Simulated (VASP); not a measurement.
# Change of the density on joining parts: cutoff ENCUT (eV) in 8 series

VASP 6.6.1, change of the density on joining parts. Wanted: electrons moved within 0.01 per cell; change half way within 0.002 e/Å³.

How a row was found: one setting at a time is tightened, the rest of the input stays as it is, and the loosest value from which all tighter runs agree with the tightest within half of the tolerance is taken.

| Material | Functional | Electrons moved: cutoff ENCUT (eV) | Change half way: cutoff ENCUT (eV) |
|---|---|---|---|
| MgO (Fm-3m) | PBEsol | ≤ 300 | 500 |
| MgO (Fm-3m) | PBE | ≤ 250 | 500 |
| BaTiO₃ (Pm-3m) | PBE | ≤ 300 | 400 |
| AlN (P6_3mc) | PBEsol | ≤ 300 | 500 |
| HfO₂ (Fm-3m) | LDA | 300 | 400 |
| SnS₂ (P-3m1) | PBE | ≤ 250 | 300 |
| TiO₂ (P4_2/mnm) | PBE | 350 | 600 |
| GaAs (F-43m) | PBE | ≤ 250 | 350 |

A ≤ means that even the loosest run tried was enough; a > means that the value before the tightest run was still off, so the need isn't settled.

In 8 of the 8 series the change half way asks for a tighter value than the electrons moved.

Run times: 8 timed runs behind this (inputs of 2 to 6 atoms) took 2.4 to 27 min of wall time each (median 4.3 min), on 2 to 4 MPI ranks of various AMD EPYC and Intel Xeon processors. The hosts were shared with other jobs.
